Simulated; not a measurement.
Debugging a calculation of HfS

Someone meant to compute HfS with PBE, plane waves and PAW and wrote this input.

```yaml
crystal:
  lattice:
    - [3.3851959966, 0.0, 0.0]
    - [-1.6925979983, 2.9316657298, 0.0]
    - [0.0, 0.0, 3.42923596]
  atoms:
    - { symbol: Hf, position: [0.0, 0.0, 0.0] }
    - { symbol: S, position: [0.6666666667, 0.3333333333, 0.5] }
basis:
  ecutwfc: 420
kpoints:
  mp_grid: { grid: [12, 12, 12] }
hamiltonian:
  xc: pbe
scf:
  occupations: { method: gaussian, width: 0.1 }
  max_iter: 3
output:
  forces: true
  stress: true
  eigenvalues: true
```

Command:

```bash
dft run input.yaml --threads 1 --pin off --max-ram 2560MiB --backend cpu --events-out ev --progress --plain --runs-dir out
```

Output, shortened (HF is the Harris–Foulkes energy, dr2 the density residual in eV):

```text
Pseudopotential: Hf, paw, valence charge 26, recommended cutoff 420 eV (normal)
Pseudopotential: S, paw, valence charge 6, recommended cutoff 420 eV (normal)
Crystal: 2 atoms, lattice volume = 34.033 Å³
Basis set: ecut = 420 eV, 671 PW (Γ), exchange–correlation on 48×48×48 points (8 copies of the dense FFT grid, shifted against one another)
Bands: 20, of which v1, the nominal top of the filled ones, is band 16 counted from 1 (15 counted from 0)
Symmetry: 12 space group operations
Space group: P-6m2 (ITA 187), of the structure as read, at distance tolerance 3.2e-5 Å
k-points: 133 of 1728 (time reversal used)
Initial density: superposition of atomic densities, corrected by the library's trained network
SCF iter   1: HF=-16626.413919 eV  Δρ=5.61e-3  dr2=1.27e-2
SCF iter   2: HF=-16626.411796 eV  Δρ=3.48e-3  dr2=5.27e-3
SCF iter   3: HF=-16626.411380 eV  Δρ=1.46e-3  dr2=1.12e-3
Error: did not converge after 3 iterations: onsite_residual = 1.40e-3 (threshold 1.00e-7), under the density mixer `msr1`, which `scf.mixing.algorithm: auto` chose by the deck's other keys (type `scf.mixing.algorithm: msr1` to keep it); raise `scf.max_iter`, which need not help a stalled SCF …
```

Task: What is wrong, and how is it cured?

Result: The fault is too few SCF iterations allowed. The limit came before the density residual met its threshold. The cure is a higher or no limit.

Mended input, as a difference:

```diff
 scf:
-  max_iter: 3
```

With the mended input the run converges and gives a pressure of 2.25 GPa, no gap.

The mended run took 9.3 s on 1 thread of Intel(R) Xeon(R) Processor @ 2.70GHz, with other jobs on the host, peak memory 0.42 GiB.